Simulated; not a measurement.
## Relaxation path: La$_{3}$InN

DFT, LDA, PAW with the program's default frozen-core files, scalar-relativistic; a Γ-centred 5×5×5 k mesh, Fermi–Dirac smearing of 0.02 eV, no spin polarisation. The run relaxes cell and atoms at a target pressure of 0 GPa.

Command: `dft run input.yaml --threads 2 --pin off --max-ram 5120MiB --backend cpu --events-out ev --progress --plain --runs-dir out` It took 12 s on 2 threads of Arm Neoverse V1 (shared host), peak memory 0.43 GiB.

PAW: frozen-core files, cutoff 420 eV; forces are relaxed below 0.005 eV/Å.

Each step lists its free energy a cell above the last geometry, the pressure, the cell vectors (Å), and Cartesian positions (Å) with forces (eV/Å).

The first step:

```
step 1  dF = 120.03 meV  P = -4.21 GPa
  cell 5.1275 0.0000 0.0000  0.0000 5.1275 0.0000  0.0000 0.0000 5.1275
  La 2.5638 2.5638 0.0000   0.0000 0.0000 0.0000
  La 0.0000 2.5638 2.5638   0.0000 0.0000 0.0000
  La 2.5638 0.0000 2.5638   0.0000 0.0000 0.0000
  In 0.0000 0.0000 0.0000   0.0000 0.0000 0.0000
  N 2.5638 2.5638 2.5638   0.0000 0.0000 0.0000
```

Spin–orbit coupling is left out, which matters for the heavy atoms. The PAW files were made under PBE.

Task: Where does the relaxation end, and by which steps?

Result: After 5 geometries, with conventional a, b, c = 5.019, 5.019, 5.019 Å, at 25.290 Å³/atom (-6.20 % against the start) in space group Pm-3m, with a shortest distance of 2.510 Å. The further steps:
```
step 2  dF = 179.62 meV  P = 6.80 GPa  (not accepted)
  cell 4.8917 0.0000 0.0000  0.0000 4.8917 0.0000  0.0000 0.0000 4.8917
  La 2.4458 2.4458 0.0000   0.0000 0.0000 0.0000
  La 0.0000 2.4458 2.4458   0.0000 0.0000 0.0000
  La 2.4458 0.0000 2.4458   0.0000 0.0000 0.0000
  In 0.0000 0.0000 0.0000   0.0000 0.0000 0.0000
  N 2.4458 2.4458 2.4458   0.0000 0.0000 0.0000
step 3  dF = 2.26 meV  P = -0.55 GPa
  cell 5.0320 0.0000 0.0000  0.0000 5.0320 0.0000  0.0000 0.0000 5.0320
  La 2.5160 2.5160 0.0000   0.0000 0.0000 0.0000
  La 0.0000 2.5160 2.5160   0.0000 0.0000 0.0000
  La 2.5160 0.0000 2.5160   0.0000 0.0000 0.0000
  In 0.0000 0.0000 0.0000   0.0000 0.0000 0.0000
  N 2.5160 2.5160 2.5160   0.0000 0.0000 0.0000
step 4  dF = -0.04 meV  P = 0.05 GPa
  cell 5.0181 0.0000 0.0000  0.0000 5.0181 0.0000  0.0000 0.0000 5.0181
  La 2.5091 2.5091 0.0000   0.0000 0.0000 0.0000
  La 0.0000 2.5091 2.5091   0.0000 0.0000 0.0000
  La 2.5091 0.0000 2.5091   0.0000 0.0000 0.0000
  In 0.0000 0.0000 0.0000   0.0000 0.0000 0.0000
  N 2.5091 2.5091 2.5091   0.0000 0.0000 0.0000
step 5  dF = 0.00 meV  P = 0.00 GPa
  cell 5.0192 0.0000 0.0000  0.0000 5.0192 0.0000  0.0000 0.0000 5.0192
  La 2.5096 2.5096 0.0000   0.0000 0.0000 0.0000
  La 0.0000 2.5096 2.5096   0.0000 0.0000 0.0000
  La 2.5096 0.0000 2.5096   0.0000 0.0000 0.0000
  In 0.0000 0.0000 0.0000   0.0000 0.0000 0.0000
  N 2.5096 2.5096 2.5096   0.0000 0.0000 0.0000
step 6  dF = 3.65 meV  P = -0.04 GPa  (same geometry on a basis chosen anew; earlier energies don't compare to the last digit)
  cell 5.0192 0.0000 0.0000  0.0000 5.0192 0.0000  0.0000 0.0000 5.0192
  La 2.5096 2.5096 0.0000   0.0000 0.0000 0.0000
  La 0.0000 2.5096 2.5096   0.0000 0.0000 0.0000
  La 2.5096 0.0000 2.5096   0.0000 0.0000 0.0000
  In 0.0000 0.0000 0.0000   0.0000 0.0000 0.0000
  N 2.5096 2.5096 2.5096   0.0000 0.0000 0.0000
```
